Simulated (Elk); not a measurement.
Files that Elk wrote for Yb, in atomic units. Theory: DFT, PBE, all-electron APW+lo, Dirac cores, scalar-relativistic bands in Elk 11.2.3 with local patches.

```
CELL_PARAMETERS angstrom
3.87990 0.00000 0.00000
-1.93995 3.36009 0.00000
0.00000 0.00000 6.38590
ATOMIC_POSITIONS crystal
Yb 0.33333 0.66667 0.25000
Yb 0.66667 0.33333 0.75000
```

The geometry is COD entry 1540221, unchecked; take it as a test cell.

Sampling and basis: a Γ-centred 9×9×5 k mesh, Fermi–Dirac smearing of 0.0272 eV, R·Kmax = 8 on the mean sphere radius, lmax = 10, no spin polarisation; no run of a second program bears this one out, and levels, gaps and moments can depend on Elk's basis and start.

Semilocal functionals without a Hubbard term describe localised f shells poorly; where the shell is localised, the real material differs.

EFG.OUT

```
(electric field gradient tensor is in Cartesian coordinates)
Species :    1 (Yb), atom :    1
 EFG tensor :
 -0.1549830460E-01 -0.2265987245E-11  0.1043328114E-16
 -0.2265987245E-11 -0.1549830463E-01  0.9477518231E-17
  0.1043328114E-16  0.9477518231E-17  0.3099660923E-01
 trace :   0.1630640067E-15
 eigenvalues :
 -0.1549830463E-01 -0.1549830460E-01  0.3099660923E-01
Species :    1 (Yb), atom :    2
 EFG tensor :
 -0.1549830460E-01 -0.1851802266E-11  0.1162500317E-16
 -0.1851802266E-11 -0.1549830463E-01  0.5314568890E-17
  0.1162500317E-16  0.5314568890E-17  0.3099660923E-01
 trace :   0.2081668171E-15
 eigenvalues :
 -0.1549830463E-01 -0.1549830460E-01  0.3099660923E-01
```

EVALCORE.OUT

```
Species :    1 (Yb), atom :    1
 n =  1, l =  0, k =  1 :   -2247.699313    
 n =  2, l =  0, k =  1 :   -380.3943345    
 n =  2, l =  1, k =  1 :   -362.7752131    
 n =  2, l =  1, k =  2 :   -324.2935450    
 n =  3, l =  0, k =  1 :   -85.56392589    
 n =  3, l =  1, k =  1 :   -77.79868721    
 n =  3, l =  1, k =  2 :   -69.63043891    
 n =  3, l =  2, k =  2 :   -56.43373269    
 n =  3, l =  2, k =  3 :   -54.64936464    
 n =  4, l =  0, k =  1 :   -16.64831361    
 n =  4, l =  1, k =  1 :   -13.50717966    
 n =  4, l =  1, k =  2 :   -11.65743121    
 n =  4, l =  2, k =  2 :   -6.496362982    
 n =  4, l =  2, k =  3 :   -6.159451001    
Species :    1 (Yb), atom :    2
 n =  1, l =  0, k =  1 :   -2247.699313    
 n =  2, l =  0, k =  1 :   -380.3943345    
 n =  2, l =  1, k =  1 :   -362.7752131    
 n =  2, l =  1, k =  2 :   -324.2935450    
 n =  3, l =  0, k =  1 :   -85.56392589    
 n =  3, l =  1, k =  1 :   -77.79868721    
 n =  3, l =  1, k =  2 :   -69.63043891    
 n =  3, l =  2, k =  2 :   -56.43373269    
 n =  3, l =  2, k =  3 :   -54.64936464    
 n =  4, l =  0, k =  1 :   -16.64831361    
 n =  4, l =  1, k =  1 :   -13.50717966    
 n =  4, l =  1, k =  2 :   -11.65743121    
 n =  4, l =  2, k =  2 :   -6.496362982    
 n =  4, l =  2, k =  3 :   -6.159451001
```

LINENGY.OUT

```
Species : 1 (Yb), atom : 1
 APW functions :
  l = 0, energy derivative = 0 :   0.1500000000    
  l = 1, energy derivative = 0 :   0.1500000000    
  l = 2, energy derivative = 0 :   0.1500000000    
  l = 3, energy derivative = 0 :   0.1500000000    
  l = 4, energy derivative = 0 :   0.1500000000    
  l = 5, energy derivative = 0 :   0.1500000000    
  l = 6, energy derivative = 0 :   0.1500000000    
  l = 7, energy derivative = 0 :   0.1500000000    
  l = 8, energy derivative = 0 :   0.1500000000    
  l = 9, energy derivative = 0 :   0.1500000000    
  l = 10, energy derivative = 0 :   0.1500000000    
 local-orbital functions :
  l.o. = 1, l = 0, energy derivative = 0 :   0.1500000000    
  l.o. = 1, l = 0, energy derivative = 1 :   0.1500000000    
  l.o. = 2, l = 1, energy derivative = 0 :   0.1500000000    
  l.o. = 2, l = 1, energy derivative = 1 :   0.1500000000    
  l.o. = 3, l = 2, energy derivative = 0 :   0.1500000000    
  l.o. = 3, l = 2, energy derivative = 1 :   0.1500000000    
  l.o. = 4, l = 3, energy derivative = 0 :   0.1500000000    
  l.o. = 4, l = 3, energy derivative = 1 :   0.1500000000    
  l.o. = 5, l = 3, energy derivative = 0 :   0.1500000000    
  l.o. = 5, l = 3, energy derivative = 0 :   0.1311910445    
  l.o. = 6, l = 0, energy derivative = 0 :   0.1500000000    
  l.o. = 6, l = 0, energy derivative = 0 :   -1.757678172    
  l.o. = 7, l = 1, energy derivative = 0 :   0.1500000000    
  l.o. = 7, l = 1, energy derivative = 0 :  -0.7372043694    
  l.o. = 8, l = 3, energy derivative = 0 :   0.1500000000    
  l.o. = 8, l = 3, energy derivative = 1 :   0.1500000000    
  l.o. = 8, l = 3, energy derivative = 2 :   0.1500000000    
Species : 1 (Yb), atom : 2
 APW functions :
  l = 0, energy derivative = 0 :   0.1500000000    
  l = 1, energy derivative = 0 :   0.1500000000    
  l = 2, energy derivative = 0 :   0.1500000000    
  l = 3, energy derivative = 0 :   0.1500000000    
  l = 4, energy derivative = 0 :   0.1500000000    
  l = 5, energy derivative = 0 :   0.1500000000    
  l = 6, energy derivative = 0 :   0.1500000000    
  l = 7, energy derivative = 0 :   0.1500000000    
  l = 8, energy derivative = 0 :   0.1500000000    
  l = 9, energy derivative = 0 :   0.1500000000    
  l = 10, energy derivative = 0 :   0.1500000000    
 local-orbital functions :
  l.o. = 1, l = 0, energy derivative = 0 :   0.1500000000    
  l.o. = 1, l = 0, energy derivative = 1 :   0.1500000000    
  l.o. = 2, l = 1, energy derivative = 0 :   0.1500000000    
  l.o. = 2, l = 1, energy derivative = 1 :   0.1500000000    
  l.o. = 3, l = 2, energy derivative = 0 :   0.1500000000    
  l.o. = 3, l = 2, energy derivative = 1 :   0.1500000000    
  l.o. = 4, l = 3, energy derivative = 0 :   0.1500000000    
  l.o. = 4, l = 3, energy derivative = 1 :   0.1500000000    
  l.o. = 5, l = 3, energy derivative = 0 :   0.1500000000    
  l.o. = 5, l = 3, energy derivative = 0 :   0.1311910445    
  l.o. = 6, l = 0, energy derivative = 0 :   0.1500000000    
  l.o. = 6, l = 0, energy derivative = 0 :   -1.757678172    
  l.o. = 7, l = 1, energy derivative = 0 :   0.1500000000    
  l.o. = 7, l = 1, energy derivative = 0 :  -0.7372043694    
  l.o. = 8, l = 3, energy derivative = 0 :   0.1500000000    
  l.o. = 8, l = 3, energy derivative = 1 :   0.1500000000    
  l.o. = 8, l = 3, energy derivative = 2 :   0.1500000000
```

(1) Convert the first atom's largest eigenvalue in EFG.OUT to Vzz in SI units.

(2) The reference level, the Fermi level, lies at 0.14167 Ha. How far below it, in eV, is the 4d3/2 level of the first atom?

Results:

(1) Elk prints second derivatives of an electron's potential energy, so Vzz = −(0.0310) × 9.7174×10²¹ V/m² = -0.30×10²¹ V/m².

(2) 180.63 eV.

Time and hardware: the Elk run behind this (2 atoms in its input) needed 92 s on one thread (processor not recorded).
